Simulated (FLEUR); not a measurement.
# Cu (Fm-3m) in FLEUR: notebook

One crystal, Cu, is run at these levels: PBE, LDA exchange alone (X-alpha); tasks: band structure, equation of state.

All numbers are computed with FLEUR, more than one build; they aren't measurements. Logs are shortened: lines on timing, memory, paths and dates and some standing lists are left out, and cuts for length are marked.

## 1. The crystal as given

It takes space group Fm-3m (No. 225, cubic). The conventional cell has a = 3.615 Å, b = 3.615 Å, c = 3.615 Å, α = 90.00°, β = 90.00°, γ = 90.00°. Cu (site symmetry m-3m) is surrounded by 12 Cu at 2.56 Å.

## 2. Band structure, PBE

Input file inp.xml:

```xml
<?xml version="1.0" encoding="UTF-8" standalone="no"?>
<fleurInput fleurInputVersion="0.39">
   <comment>
      Cu                                                                                                  
   </comment>
   <calculationSetup>
      <cutoffs Kmax="3.84" Gmax="11.9" GmaxXC="11.9" numbands="0"/>
      <scfLoop itmax="60" minDistance="0.00001" maxIterBroyd="15" imix="Anderson" alpha="0.05" precondParam="0.0" spinf="2.0"/>
      <coreElectrons ctail="T" frcor="F" kcrel="0" coretail_lmax="0"/>
      <xcFunctional name="pbe" relativisticCorrections="F"/>
      <magnetism jspins="1"/>
      <soc l_soc="F" theta="0.0" phi="0.0" spav="F"/>
      <expertModes spex="0" secvar="F"/>
      <geometryOptimization l_f="F" forcealpha="1.0" forcemix="BFGS" epsdisp="0.00001" epsforce="0.00001"/>
      <ldaU l_linMix="F" mixParam="0.05" spinf="1.0"/>
   </calculationSetup>
   <cell>
      <bzIntegration valenceElectrons="19.0" mode="hist" fermiSmearingEnergy="0.00183747">
         <kPointListSelection listName="default-1"/>
         <!-- k-points included here -->
         <xi:include xmlns:xi="http://www.w3.org/2001/XInclude" href="kpts.xml"> </xi:include>
      </bzIntegration>
      <!-- symmetry operations included here -->
      <xi:include xmlns:xi="http://www.w3.org/2001/XInclude" href="sym.xml"> </xi:include>
      <bulkLattice scale="1.0">
         <bravaisMatrix>
            <row-1>    0.0000000000000000     3.4156799702145002     3.4156799702145002</row-1>
            <row-2>    3.4156799702145002     0.0000000000000000     3.4156799702145002</row-2>
            <row-3>    3.4156799702145002     3.4156799702145002     0.0000000000000000</row-3>
         </bravaisMatrix>
      </bulkLattice>
   </cell>
   <atomSpecies>
      <species name="Copper (Cu)" element="Cu" atomicNumber="29">
         <mtSphere radius="2.24" gridPoints="741" logIncrement="0.017"/>
         <atomicCutoffs lmax="9" lnonsphr="7"/>
         <electronConfig flipSpins="F">
            <coreConfig>(1s1/2) (2s1/2) (2p1/2) (2p3/2)</coreConfig>
            <valenceConfig>(3s1/2) (3p1/2) (3p3/2) (4s1/2) (3d3/2) (3d5/2)</valenceConfig>
            <stateOccupation state="(4s1/2)" spinUp="0.500000" spinDown="0.500000"/>
         </electronConfig>
         <energyParameters s="4" p="4" d="3" f="4"/>
         <lo type="SCLO" l="0" n="3" eDeriv="0"/>
         <lo type="SCLO" l="1" n="3" eDeriv="0"/>
         <lo type="SCLO" l="1" n="3" eDeriv="1"/>
         <lo type="SCLO" l="2" n="3" eDeriv="2"/>
         <lo type="SCLO" l="3" n="4" eDeriv="2"/>
      </species>
   </atomSpecies>
   <atomGroups>
      <atomGroup species="Copper (Cu)">
         <relPos label="                   1">.0000000000 .0000000000 .0000000000</relPos>
         <force calculate="T" relaxXYZ="TTT"/>
      </atomGroup>
   </atomGroups>
   <output dos="F" band="F" slice="F">
      <checks vchk="F" cdinf="F"/>
      <bandDOS minEnergy="-.5*Htr" maxEnergy="0.5*Htr" sigma="0.015" storeEVData="T"/>
      <vacuumDOS vacdos="F" integ="F" star="F" nstars="0" locx1="0.0" locy1="0.0" locx2="0.0" locy2="0.0" nstm="0" tworkf="0.0"/>
      <unfoldingBand unfoldBand="F" supercellX="1" supercellY="1" supercellZ="1"/>
      <plotting iplot="0" polar="F">
         <plot TwoD="T" vec1="  1.0  0.0  0.0" vec2="  0.0  1.0  0.0" vec3="  0.0  0.0  1.0" zero="  0.0  0.0  0.0" file="plot"/>
      </plotting>
      <chargeDensitySlicing numkpt="0" minEigenval="0.0" maxEigenval="0.0" nnne="0" pallst="F"/>
      <specialOutput eonly="F"/>
      <magneticCircularDichroism mcd="F" energyLo="-10.0" energyUp="0.0"/>
   </output>
  <!-- We include the file relax.xml here to enable relaxations (see documentation) -->
  <xi:include xmlns:xi="http://www.w3.org/2001/XInclude" href="relax.xml"> <xi:fallback/> </xi:include>
</fleurInput>
```

Input file crystal.txt:

```
Cu
&input cartesian=F /
0.0000000000  1.8075000000  1.8075000000
1.8075000000  0.0000000000  1.8075000000
1.8075000000  1.8075000000  0.0000000000
1.8897261246
1.0 1.0 1.0

1
29 0.0000000000  0.0000000000  0.0000000000

&kpt div1=13 div2=13 div3=13 gamma=T /
```

Input file inp.xml (bands):

```
<?xml version="1.0" encoding="UTF-8" standalone="no"?>
<fleurInput fleurInputVersion="0.39">
   <comment>
      Cu                                                                                                  
   </comment>
   <calculationSetup>
      <cutoffs Kmax="3.84" Gmax="11.9" GmaxXC="11.9" numbands="0"/>
      <scfLoop itmax="60" minDistance="0.00001" maxIterBroyd="15" imix="Anderson" alpha="0.05" precondParam="0.0" spinf="2.0"/>
      <coreElectrons ctail="T" frcor="F" kcrel="0" coretail_lmax="0"/>
      <xcFunctional name="pbe" relativisticCorrections="F"/>
      <magnetism jspins="1"/>
      <soc l_soc="F" theta="0.0" phi="0.0" spav="F"/>
      <expertModes spex="0" secvar="F"/>
      <geometryOptimization l_f="F" forcealpha="1.0" forcemix="BFGS" epsdisp="0.00001" epsforce="0.00001"/>
      <ldaU l_linMix="F" mixParam="0.05" spinf="1.0"/>
   </calculationSetup>
   <cell>
      <bzIntegration valenceElectrons="19.0" mode="hist" fermiSmearingEnergy="0.00183747">
         <kPointListSelection listName="path-1"/>
         <!-- k-points included here -->
         <xi:include xmlns:xi="http://www.w3.org/2001/XInclude" href="kpts.xml"> </xi:include>
      </bzIntegration>
      <!-- symmetry operations included here -->
      <xi:include xmlns:xi="http://www.w3.org/2001/XInclude" href="sym.xml"> </xi:include>
      <bulkLattice scale="1.0">
         <bravaisMatrix>
            <row-1>    0.0000000000000000     3.4156799702145002     3.4156799702145002</row-1>
            <row-2>    3.4156799702145002     0.0000000000000000     3.4156799702145002</row-2>
            <row-3>    3.4156799702145002     3.4156799702145002     0.0000000000000000</row-3>
         </bravaisMatrix>
      </bulkLattice>
   </cell>
   <atomSpecies>
      <species name="Copper (Cu)" element="Cu" atomicNumber="29">
         <mtSphere radius="2.24" gridPoints="741" logIncrement="0.017"/>
         <atomicCutoffs lmax="9" lnonsphr="7"/>
         <electronConfig flipSpins="F">
            <coreConfig>(1s1/2) (2s1/2) (2p1/2) (2p3/2)</coreConfig>
            <valenceConfig>(3s1/2) (3p1/2) (3p3/2) (4s1/2) (3d3/2) (3d5/2)</valenceConfig>
            <stateOccupation state="(4s1/2)" spinUp="0.500000" spinDown="0.500000"/>
         </electronConfig>
         <energyParameters s="4" p="4" d="3" f="4"/>
         <lo type="SCLO" l="0" n="3" eDeriv="0"/>
         <lo type="SCLO" l="1" n="3" eDeriv="0"/>
         <lo type="SCLO" l="1" n="3" eDeriv="1"/>
         <lo type="SCLO" l="2" n="3" eDeriv="2"/>
         <lo type="SCLO" l="3" n="4" eDeriv="2"/>
      </species>
   </atomSpecies>
   <atomGroups>
      <atomGroup species="Copper (Cu)">
         <relPos label="                   1">.0000000000 .0000000000 .0000000000</relPos>
         <force calculate="T" relaxXYZ="TTT"/>
      </atomGroup>
   </atomGroups>
   <output dos="F" band="T" slice="F">
      <checks vchk="F" cdinf="F"/>
      <bandDOS minEnergy="-.5*Htr" maxEnergy="0.5*Htr" sigma="0.015" storeEVData="T"/>
      <vacuumDOS vacdos="F" integ="F" star="F" nstars="0" locx1="0.0" locy1="0.0" locx2="0.0" locy2="0.0" nstm="0" tworkf="0.0"/>
      <unfoldingBand unfoldBand="F" supercellX="1" supercellY="1" supercellZ="1"/>
      <plotting iplot="0" polar="F">
         <plot TwoD="T" vec1="  1.0  0.0  0.0" vec2="  0.0  1.0  0.0" vec3="  0.0  0.0  1.0" zero="  0.0  0.0  0.0" file="plot"/>
      </plotting>
      <chargeDensitySlicing numkpt="0" minEigenval="0.0" maxEigenval="0.0" nnne="0" pallst="F"/>
      <specialOutput eonly="F"/>
      <magneticCircularDichroism mcd="F" energyLo="-10.0" energyUp="0.0"/>
   </output>
  <!-- We include the file relax.xml here to enable relaxations (see documentation) -->
  <xi:include xmlns:xi="http://www.w3.org/2001/XInclude" href="relax.xml"> <xi:fallback/> </xi:include>
</fleurInput>
```

Potentials or basis: all-electron, FLAPW.

On the command line:

```console
> inpgen -f crystal.txt -profile fastHighL
> # inp.xml edited to the form shown
> fleur
> fleur   # second run, on inp.xml (bands)
```

Log:

```text
Welcome to FLEUR        (www.flapw.de)
      MaX-Release 8.1          (www.max-centre.eu)

 ========== k-point set info ==========
 Selected k-point list: default-1
 k-point list type: mesh
 13 x 13 x 13
 Number of k points: 84

 ------------Calculation Setup---------------------------
 Number of OMP-threads    :            1
 Number of basis functions:          116
 Approximate size of matrices (H+S) per k-point:         0.000 GB
 --------------------------------------------------------
 Iteration:     1   Distance:      36.41802468 me/bohr^3
 Iteration:     2   Distance:      26.80632623 me/bohr^3
 Iteration:     3   Distance:       7.77761543 me/bohr^3
 Iteration:     4   Distance:      12.47080058 me/bohr^3
 Iteration:     5   Distance:       1.27182609 me/bohr^3
 Iteration:     6   Distance:       3.26830963 me/bohr^3
 Iteration:     7   Distance:       0.18454304 me/bohr^3
 Iteration:     8   Distance:       0.39461043 me/bohr^3
 Iteration:     9   Distance:       0.01081669 me/bohr^3
 Iteration:    10   Distance:       0.00560883 me/bohr^3
 Iteration:    11   Distance:       0.00168483 me/bohr^3
 Iteration:    12   Distance:       0.00012724 me/bohr^3
 Iteration:    13   Distance:       0.00007497 me/bohr^3
 Iteration:    14   Distance:       0.00000083 me/bohr^3

 ********************************************************************
 Run finished successfully
 Stop message:
   all done
 ********************************************************************
```

output (bands):

```text
Welcome to FLEUR        (www.flapw.de)
      MaX-Release 8.1          (www.max-centre.eu)

 ========== k-point set info ==========
 Selected k-point list: path-1
 k-point list type: path
 Number of k points: 60

 ------------Calculation Setup---------------------------
 Number of OMP-threads    :            1
 Number of basis functions:          119
 Approximate size of matrices (H+S) per k-point:         0.000 GB
 --------------------------------------------------------
 Fermi energy correction for insulators:
 No automatic correction of the Fermi energy has been performed.

 Note: Band structure data (together with different weights) is also stored in the banddos.hdf file.
       A convenient way of extracting and plotting the data from that file is by making use of the

 ********************************************************************
 Run finished successfully
 Stop message:
   Charge density postprocessing done.
 ********************************************************************
```

out.xml (last iteration):

```text
<iteration numberForCurrentRun="   14" overallNumber="   14">
         <energyParameters units="Htr">
            <atomicEP atomType="1" spin="1" branch="4s" branchLowest="-3.84" branchHighest="1.63" value="0.1510871827"/>
            <atomicEP atomType="1" spin="1" branch="4p" branchLowest="-2.27" branchHighest="2.26" value="0.3008756799"/>
            <atomicEP atomType="1" spin="1" branch="3d" branchLowest="-9.99" branchHighest="0.29" value="0.1954293657"/>
            <atomicEP atomType="1" spin="1" branch="4f" branchLowest="-9.99" branchHighest="3.77" value="0.6269397388"/>
            <loAtomicEP atomType="1" spin="1" branch="3s" branchLowest="-38.67" branchHighest="-3.84" value="-3.8412564969"/>
            <loAtomicEP atomType="1" spin="1" branch="3p" branchLowest="-33.32" branchHighest="-2.27" value="-2.2758486587"/>
            <loAtomicEP atomType="1" spin="1" branch="3p" branchLowest="-33.32" branchHighest="-2.27" value="-2.2758486587"/>
            <loAtomicEP atomType="1" spin="1" branch="3d" branchLowest="-9.99" branchHighest="0.29" value="0.1915237994"/>
            <loAtomicEP atomType="1" spin="1" branch="4f" branchLowest="-9.99" branchHighest="3.77" value="0.6269385250"/>
         </energyParameters>
         <eigenvalues>
            <eigenvaluesAt spin="1" ikpt="1" k_x="0.00000000" k_y="0.00000000" k_z="0.00000000">
                      -3.8417623676       -2.2730744300       -2.2730744300       -2.2730744300       -0.0509163201
                       0.1850778739        0.1850778739        0.1850778739        0.2156930530        0.2156930530
                       1.1253254389        1.2215238589        1.2215238589        1.2215238589        1.3126847549
            </eigenvaluesAt>
            <eigenvaluesAt spin="1" ikpt="2" k_x="0.00000000" k_y="0.00000000" k_z="0.07692308">
                      -3.8417333531       -2.2733000959       -2.2731080454       -2.2731080454       -0.0430021491
                       0.1834015236        0.1865634670        0.1865634670        0.2151323499        0.2151323499
                       1.0720028029        1.1593401577        1.1987224096        1.1987224096        1.3466140689
            </eigenvaluesAt>
            <eigenvaluesAt spin="1" ikpt="3" k_x="0.00000000" k_y="0.00000000" k_z="0.15384615">
                      -3.8416532086       -2.2739299440       -2.2732010465       -2.2732010465       -0.0197970369
                       0.1792005437        0.1897764819        0.1897764819        0.2146132333        0.2146132333
                       0.9303425329        1.1436087334        1.1648133033        1.1648133033        1.3814690517
            </eigenvaluesAt>
            <eigenvaluesAt spin="1" ikpt="4" k_x="0.00000000" k_y="0.00000000" k_z="0.23076923">
                      -3.8415397504       -2.2748128645       -2.2733349941       -2.2733349941        0.0165830293
                       0.1755388617        0.1911100224        0.1911100224        0.2173409120        0.2173409120
                       0.7862060325        1.1263774075        1.1376498196        1.1376498196        1.3582857162
            </eigenvaluesAt>
         </eigenvalues>
         <bandgap value="0.0375166320" units="eV"/>
         <sumValenceSingleParticleEnergies value="-19.3034392815" units="Htr"/>
         <FermiEnergy value="0.3017151511" units="Htr"/>
         <valenceDensity>
            <mtCharges spin="1">
               <mtCharge atomType="1" total="17.9252280" s="2.4247552" p="6.3483210" d="9.1316525" f="0.0158957"/>
            </mtCharges>
            <spinDependentCharge spin="1" total="19.0000000" interstitial="1.0747720" mtSpheres="17.9252280"/>
            <totalCharge value="19.0000000000"/>
         </valenceDensity>
         <coreStates atomType="     1" atomicNumber=" 29" spin="1" kinEnergy="   1463.6729676502" eigValSum="   -926.9434642749" lostElectrons=" 0.000000">
            <state n="1" l="0" j="0.5" energy="-324.8206050354" weight="1.0000000000"/>
            <state n="2" l="0" j="0.5" energy="-38.6705974725" weight="1.0000000000"/>
            <state n="2" l="1" j="0.5" energy="-33.8289152421" weight="1.0000000000"/>
            <state n="2" l="1" j="1.5" energy="-33.0758071937" weight="2.0000000000"/>
         </coreStates>
         <allElectronCharges>
            <spinDependentCharge spin="1" total="29.0000000" interstitial="1.0747720" mtSpheres="27.9252280"/>
            <totalCharge value="29.0000000001"/>
         </allElectronCharges>
         <totalEnergy                                    value="    -1655.0316947469" units="Htr">
            <sumOfEigenvalues                            value="     -946.2469035564">
               <coreElectrons value="-926.9434642749"/>
               <valenceElectrons value="-19.3034392815"/>
            </sumOfEigenvalues>
            <densityCoulombPotentialIntegral value="-2541.7884454160"/>
            <densityEffectivePotentialIntegral value="-2629.6961636718"/>
            <chargeDenXCDenIntegral value="-67.6437588996"/>
            <FockExchangeEnergyValence value="0.0000000000"/>
            <FockExchangeEnergyCore value="0.0000000000"/>
            <atomTypeDependentContributions atomType="1">
               <electronNucleiInteractionDifferentMTs value="1988.9461603830"/>
               <MadelungTerm value="-10.9968128718"/>
            </atomTypeDependentContributions>
            <tkbTimesEntropy value="0.0000996175"/>
            <freeEnergy value="-1655.0317943643"/>
            <extrapolationTo0K value="-1655.0317445556"/>
         </totalEnergy>
         <densityConvergence units="me/bohr^3">
            <chargeDensity spin="1" distance="0.0000008292"/>
         </densityConvergence>
      </iteration>
```

It took 5.6 s on 1 thread of Intel Xeon 6975P-C (Granite Rapids), shared host; peak memory 0.04 GiB.

What came out:

| Quantity | Value |
| --- | --- |
| Free energy | -45035.7094 eV |
| Band gap along the path | none (metal or under the smearing width) |
| Valence electrons inside the program's atomic spheres | Cu 17.93 (radii Cu 2.24 bohr) |

Levels at the corners of the path, in eV from the Fermi level:
```tsv
point	band 7	band 8	band 9	band 10	band 11	band 12
Γ	-3.17	-3.17	-2.34	-2.34	22.41	25.03
X	-1.79	-1.62	-1.62	1.26	6.92	12.85
W	-3.70	-2.39	-1.62	5.99	5.99	8.12
K	-2.92	-2.21	-1.82	4.12	5.53	7.63
Γ	-3.17	-3.17	-2.34	-2.34	22.41	25.03
L	-3.21	-1.77	-1.77	-1.24	3.57	20.90
U	-2.92	-2.21	-1.82	4.12	5.53	7.63
W	-3.70	-2.39	-1.62	5.99	5.99	8.12
L	-3.21	-1.77	-1.77	-1.24	3.57	20.90
K	-2.92	-2.21	-1.82	4.12	5.53	7.63
U	-2.92	-2.21	-1.82	4.12	5.53	7.63
X	-1.79	-1.62	-1.62	1.26	6.92	12.85
```

Core levels (eV from the Fermi level):
```csv
atom,levels
1 Cu,"1s1/2 -8847.0, 2s1/2 -1060.5, 2p1/2 -928.7, 2p3/2 -908.2"
```

## 3. Band structure, LDA exchange alone (X-alpha)

Edit inp.xml of step 2 so:

```diff
@@ -6,6 +6,6 @@
    <calculationSetup>
-      <cutoffs Kmax="3.84" Gmax="11.9" GmaxXC="11.9" numbands="0"/>
-      <scfLoop itmax="60" minDistance="0.00001" maxIterBroyd="15" imix="Anderson" alpha="0.05" precondParam="0.0" spinf="2.0"/>
+      <cutoffs Kmax="4.38" Gmax="13.6" GmaxXC="13.6" numbands="0"/>
+      <scfLoop itmax="60" minDistance="0.00001" maxIterBroyd="15" imix="Anderson" alpha="0.05" precondParam="0.0" spinf="2.0" sdNocoIR="T"/>
       <coreElectrons ctail="T" frcor="F" kcrel="0" coretail_lmax="0"/>
-      <xcFunctional name="pbe" relativisticCorrections="F"/>
+      <xcFunctional name="x-a" relativisticCorrections="F"/>
       <magnetism jspins="1"/>
@@ -65,2 +65,3 @@
       <specialOutput eonly="F"/>
+      <moessbauerParams electricFieldGradient="T" isomerShift="T" coreHyperfine="T" valenceHyperfine="T"/>
       <magneticCircularDichroism mcd="F" energyLo="-10.0" energyUp="0.0"/>
```

crystal.txt is that of step 2.

Edit inp.xml (bands) of step 2 so:

```diff
@@ -6,6 +6,6 @@
    <calculationSetup>
-      <cutoffs Kmax="3.84" Gmax="11.9" GmaxXC="11.9" numbands="0"/>
-      <scfLoop itmax="60" minDistance="0.00001" maxIterBroyd="15" imix="Anderson" alpha="0.05" precondParam="0.0" spinf="2.0"/>
+      <cutoffs Kmax="4.38" Gmax="13.6" GmaxXC="13.6" numbands="0"/>
+      <scfLoop itmax="60" minDistance="0.00001" maxIterBroyd="15" imix="Anderson" alpha="0.05" precondParam="0.0" spinf="2.0" sdNocoIR="T"/>
       <coreElectrons ctail="T" frcor="F" kcrel="0" coretail_lmax="0"/>
-      <xcFunctional name="pbe" relativisticCorrections="F"/>
+      <xcFunctional name="x-a" relativisticCorrections="F"/>
       <magnetism jspins="1"/>
@@ -65,2 +65,3 @@
       <specialOutput eonly="F"/>
+      <moessbauerParams electricFieldGradient="T" isomerShift="T" coreHyperfine="T" valenceHyperfine="T"/>
       <magneticCircularDichroism mcd="F" energyLo="-10.0" energyUp="0.0"/>
```

Potentials or basis: all-electron, FLAPW.

On the command line:

```console
> inpgen -f crystal.txt -profile fastHighL
> # inp.xml edited to the form shown
> fleur_MPI
> fleur_MPI   # second run, on inp.xml (bands)
```

It took 12 s on 1 thread of Intel Xeon Platinum 8488C (Sapphire Rapids), shared host; peak memory 0.04 GiB.

Results (log left out):

```
Free energy                                           : -44896.5177 eV
Band gap along the path                               : none (metal or under the smearing width)
Valence electrons inside the program's atomic spheres : Cu 17.92 (radii Cu 2.24 bohr)
```

Levels at the corners of the path, in eV from the Fermi level:
| point | band 6 | band 7 | band 8 | band 9 | band 10 | band 11 | band 12 | band 13 |
| --- | --- | --- | --- | --- | --- | --- | --- | --- |
| Γ | -3.14 | -3.14 | -3.14 | -2.28 | -2.28 | 22.43 | 24.87 | 24.87 |
| X | -4.58 | -1.71 | -1.56 | -1.56 | 1.18 | 6.89 | 12.71 | 12.71 |
| W | -3.68 | -3.68 | -2.33 | -1.56 | 5.94 | 5.94 | 8.14 | 8.41 |
| K | -4.22 | -2.90 | -2.15 | -1.76 | 4.08 | 5.48 | 7.56 | 14.80 |
| Γ | -3.14 | -3.14 | -3.14 | -2.28 | -2.28 | 22.43 | 24.87 | 24.87 |
| L | -3.17 | -3.17 | -1.70 | -1.70 | -1.29 | 3.53 | 20.92 | 21.63 |
| U | -4.22 | -2.90 | -2.15 | -1.76 | 4.08 | 5.48 | 7.56 | 14.80 |
| W | -3.68 | -3.68 | -2.33 | -1.56 | 5.94 | 5.94 | 8.14 | 8.41 |
| L | -3.17 | -3.17 | -1.70 | -1.70 | -1.29 | 3.53 | 20.92 | 21.63 |
| K | -4.22 | -2.90 | -2.15 | -1.76 | 4.08 | 5.48 | 7.56 | 14.80 |
| U | -4.22 | -2.90 | -2.15 | -1.76 | 4.08 | 5.48 | 7.56 | 14.80 |
| X | -4.58 | -1.71 | -1.56 | -1.56 | 1.18 | 6.89 | 12.71 | 12.71 |

Core levels (eV from the Fermi level):
```csv
atom,levels
1 Cu,"1s1/2 -8828.0, 2s1/2 -1057.9, 2p1/2 -927.6, 2p3/2 -907.1"
```

(Part 1 of 2 ends here.)
